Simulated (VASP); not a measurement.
**LaCu2: equation of state with PBE**

The system is LaCu2.

```
La Cu
1.0
     4.34500    0.00000    0.00000
    -2.17250    3.76288    0.00000
     0.00000    0.00000    3.81900
La Cu
1 2
Cartesian
  0.0000 0.0000 0.0000
  2.1725 1.2543 1.9095
  0.0000 2.5086 1.9095
```

- Program: VASP 6.6.1
- Task: equation of state
- Functional: PBE
- Potentials or basis: VASP PAW PBE potentials, release 64 (La, Cu)
- Cutoff: 520 eV
- k mesh: 7 × 7 × 7
- Occupations: fermi-dirac, width 0.05 eV
- Spin: no spin polarisation
- Further INCAR settings: ALGO = Normal; EDIFF = 1e-07; NBANDS = 24

The equilibrium volume is 21.04 Å³/atom and the bulk modulus at fixed shape and positions is 68 GPa. The pressure derivative of the bulk modulus is 4.1.

Energy against volume, from the lowest point:
```tsv
volume (Å³/atom)	energy (meV/atom)
19.564	24.38
19.981	11.93
20.397	4.00
20.813	0.15
21.229	0.00
21.646	3.18
22.062	9.38
```

All runs of the series together: 7.5 min on 1 thread of Intel(R) Xeon(R) Platinum 8488C (Sapphire Rapids) (shared host).

Caveat: the cell was scaled at fixed shape and fractional positions, which overstates the stiffness of a crystal with free parameters, most of all of layers and chains. The run has no spin-orbit coupling, so splittings on La are missing.
